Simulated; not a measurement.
(010) slab cut from the bulk of TiAl₂, Cmmm (No. 65); the slab's formula is TiAl3:

```
CELL_PARAMETERS angstrom
3.93327 0.00000 0.00000
0.00000 4.00775 0.00000
0.00000 0.00000 21.07474
ATOMIC_POSITIONS crystal
Al 0.50000 0.00000 0.35588
Al 0.00000 0.50000 0.35588
Ti 0.00000 0.00000 0.44582
Al 0.50000 0.50000 0.45556
Al 0.00000 0.50000 0.54444
Ti 0.50000 0.00000 0.55418
Al 0.00000 0.00000 0.64412
Al 0.50000 0.50000 0.64412
```

Method: DFT PBE, scalar-relativistic, plane waves, PAW. Cutoff 420 eV; k points 9×9×1 on the computed 8-atom cell (Γ-centred); Gaussian smearing, width 0.10 eV; no spin polarisation. The cell repeats along c with a dipole correction in the vacuum.

Q: What forces act on the atoms?

A:
```json
{"atom": "Al1", "Fx (eV/Å)": "0.000", "Fy (eV/Å)": "0.000", "Fz (eV/Å)": "-0.116"}
{"atom": "Al2", "Fx (eV/Å)": "0.000", "Fy (eV/Å)": "0.000", "Fz (eV/Å)": "-0.118"}
{"atom": "Ti3", "Fx (eV/Å)": "0.000", "Fy (eV/Å)": "0.000", "Fz (eV/Å)": "0.203"}
{"atom": "Al4", "Fx (eV/Å)": "0.000", "Fy (eV/Å)": "0.000", "Fz (eV/Å)": "-0.105"}
{"atom": "Al5", "Fx (eV/Å)": "0.000", "Fy (eV/Å)": "0.000", "Fz (eV/Å)": "0.105"}
{"atom": "Ti6", "Fx (eV/Å)": "0.000", "Fy (eV/Å)": "0.000", "Fz (eV/Å)": "-0.203"}
{"atom": "Al7", "Fx (eV/Å)": "0.000", "Fy (eV/Å)": "0.000", "Fz (eV/Å)": "0.116"}
{"atom": "Al8", "Fx (eV/Å)": "0.000", "Fy (eV/Å)": "0.000", "Fz (eV/Å)": "0.118"}
```

Cost: 1 run of about 0.91 core-minutes, on Intel Xeon Processor @ 2.70GHz (shared hosts).